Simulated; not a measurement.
**Mg3Si2H4O9, one structure, two calculations**

Cell: an entry of the Crystallography Open Database (COD), its atoms then relaxed with PBE in this cell.

Space group P31m (No. 157); a = 5.3250, c = 7.2590 Å, γ = 120.00°.

| site | Wyckoff | site symmetry | x | y | z |
| --- | --- | --- | --- | --- | --- |
| Mg | 3c | ..m | 0.3311 | 0.0000 | 0.4623 |
| Si | 2b | 3.. | 0.3333 | 0.6667 | 0.0769 |
| H6 | 3c | ..m | 0.6501 | 0.0000 | 0.7294 |
| H9 | 1a | 3.m | 0.0000 | 0.0000 | 0.1738 |
| O10 | 2b | 3.. | 0.3333 | 0.6667 | 0.2977 |
| O12 | 3c | ..m | 0.5130 | 0.0000 | 0.9913 |
| O15 | 3c | ..m | 0.6650 | 0.0000 | 0.5964 |
| O18 | 1a | 3.m | 0.0000 | 0.0000 | 0.3067 |

One atom of each set is listed.

First run. Method: Kohn–Sham DFT, PBE, plane waves and PAW, scalar-relativistic, 420 eV cutoff, Γ-centred 5×5×4 k-points, Fermi–Dirac smearing 0.02 eV.

```json
{"site": "Mg", "V_zz (10²¹ V/m²)": "0.67", "η": "0.70"}
{"site": "Si", "V_zz (10²¹ V/m²)": "-2.09", "η": "0.00"}
{"site": "H6", "V_zz (10²¹ V/m²)": "4.22", "η": "0.01"}
{"site": "H9", "V_zz (10²¹ V/m²)": "4.56", "η": "0.00"}
{"site": "O10", "V_zz (10²¹ V/m²)": "5.25", "η": "0.00"}
{"site": "O12", "V_zz (10²¹ V/m²)": "9.21", "η": "0.29"}
{"site": "O15", "V_zz (10²¹ V/m²)": "12.59", "η": "0.00"}
{"site": "O18", "V_zz (10²¹ V/m²)": "13.94", "η": "0.00"}
```

Second run. The same atoms and settings, except that the functional is r2SCAN and the cutoff is 500 eV.

Question: What does the second run give?

Answer: 

| site | V_zz | η | change of V_zz |
| --- | --- | --- | --- |
| Mg | 0.66 | 0.70 | -0.01 |
| Si | -2.15 | 0.00 | -0.06 |
| H6 | 4.14 | 0.01 | -0.08 |
| H9 | 4.49 | 0.00 | -0.07 |
| O10 | 5.16 | 0.00 | -0.09 |
| O12 | 9.13 | 0.28 | -0.08 |
| O15 | 12.98 | 0.00 | +0.39 |
| O18 | 14.46 | 0.00 | +0.52 |

The largest change of V_zz is on O18, from 13.94 to 14.46. In per cent, |V_zz| changes by -1 on Mg, +3 on Si, -2 on H, -2 to +4 on O (all sites that start above 0.5).

The entry's hydrogen positions were far off; the other atoms hardly move on relaxation.
For the second run: The largest force is 0.4 eV/Å, so the atoms aren't at the calculated equilibrium and relaxing them would move these values.

Run times: of two timed runs behind this (inputs of 18 atoms), the shorter needed 27 s of wall time and the longer 78 s, on one thread of Intel Xeon 6975P-C (Granite Rapids). Launch command: `dft run input.yaml --threads 1 --pin off --max-ram 2560MiB --backend cpu --events-out ev --progress --plain --runs-dir out`. The hosts were shared, and the program was a development build.
